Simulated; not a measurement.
The calculation used DFT PBE, scalar-relativistic, plane waves, PAW. Settings: cutoff 420 eV, Γ-centred meshes spaced at most about 0.3 Å⁻¹ (2π included), Gaussian smearing. No spin polarisation.

All energies are static (0 K, no zero-point motion).

Two forms of PbBrF were relaxed alike.

1. Space group P4/nmm (No. 129), tetragonal, a = 4.157 Å, c = 8.397 Å. Around Pb lie 4 F at 2.57 Å and 4 Br at 3.22 Å; Br is surrounded by 4 Pb at 3.22 Å and 4 F at 3.51 Å; F is surrounded by 4 Pb at 2.57 Å, 4 F at 2.94 Å and 4 Br at 3.51 Å.

2. Space group Pmmn (No. 59), orthorhombic, a = 4.297 Å, b = 4.708 Å, c = 9.943 Å. Around Pb lie 2 F at 2.51 Å, 2 F at 2.79 Å and 2 Br at 2.91 Å; Br has 2 Pb at 2.91 Å; around F lie 2 Pb at 2.51 Å and 2 Pb at 2.79 Å.

Question: Which form is favoured at zero pressure, and by what margin per atom?

Answer: Cell 1 is lower, by 89 meV/atom. Cell 1 has space group P4/nmm (No. 129), 24.2 Å³/atom and a gap of 2.68 eV on its mesh; cell 2 has space group Pmmn (No. 59), 33.5 Å³/atom and a gap of 3.01 eV. Counting Br or F atoms around Pb (for each partner element, those within 1.25 times its shortest distance or 1.15 times the sum of covalent radii, where it is the nearest in units of that sum or under 1.3; a plus sign parts groups by distance over the sum of covalent radii; the shortest distance is added where it exceeds 1.18 times the sum of covalent radii), cell 1 has Pb 8 from 2.6 Å and cell 2 has Pb 2+4. Origin: cell 1, reached from a cell as deposited in COD, among other starts; cell 2, invented.

Weakly bound directions are ill-defined at this level, which has no dispersion term (P4/nmm, Pmmn), and this can change margins and order among such cells. These runs have no spin–orbit coupling, which can matter for Pb. Kohn–Sham gaps at this level usually fall short of measured ones. The missing spin–orbit coupling can work the other way here. Cells relaxed within their symmetry can be saddle points.
